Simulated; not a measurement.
**Relaxed lattice of InGa3N4 against the functional**

Method: plane-wave DFT with PAW (420 eV, 500 eV for r²SCAN). Each run relaxes cell and atoms to zero pressure from this start:

```cif
data_structure
_symmetry_space_group_name_H-M 'P 1'
_symmetry_Int_Tables_number 1
_cell_length_a 3.3056
_cell_length_b 3.3056
_cell_length_c 10.8252
_cell_angle_alpha 90.000
_cell_angle_beta 90.000
_cell_angle_gamma 120.000
_cell_volume 102.44
loop_
_atom_site_label
_atom_site_type_symbol
_atom_site_fract_x
_atom_site_fract_y
_atom_site_fract_z
_atom_site_occupancy
In1 In 0.00000 0.00000 0.99853 1
Ga1 Ga 0.66667 0.33333 0.25949 1
Ga2 Ga 0.66667 0.33333 0.73801 1
Ga3 Ga 0.00000 0.00000 0.49822 1
N1 N 0.66667 0.33333 0.07996 1
N2 N 0.66667 0.33333 0.55597 1
N3 N 0.00000 0.00000 0.31644 1
N4 N 0.00000 0.00000 0.79518 1
```

* Γ-centred k-mesh: 12×12×4
* occupation rule: Gaussian smearing, 0.02 eV
* spin treatment: unpolarised

Lengths are those of the conventional cell, space group P3m1.

**Question.** Order by relaxed volume, smallest first.
A. r2SCAN
B. PBE
C. LDA
D. PBEsol

**Answer.** C (12.01 Å³/atom), D (12.36 Å³/atom), A (12.38 Å³/atom), B (12.80 Å³/atom).

| functional | a (Å) | c (Å) | volume (Å³/atom) | gap on mesh (eV) |
| --- | --- | --- | --- | --- |
| LDA | 3.232 | 10.621 | 12.01 | 0.85 |
| PBEsol | 3.264 | 10.713 | 12.36 | 0.68 |
| PBE | 3.304 | 10.831 | 12.80 | 0.59 |
| r2SCAN | 3.267 | 10.718 | 12.38 | 1.07 |

Cost: 4 runs of about 28 core-minutes in all, on Intel Xeon Processor @ 2.50GHz (Skylake/Cascade Lake) (shared hosts).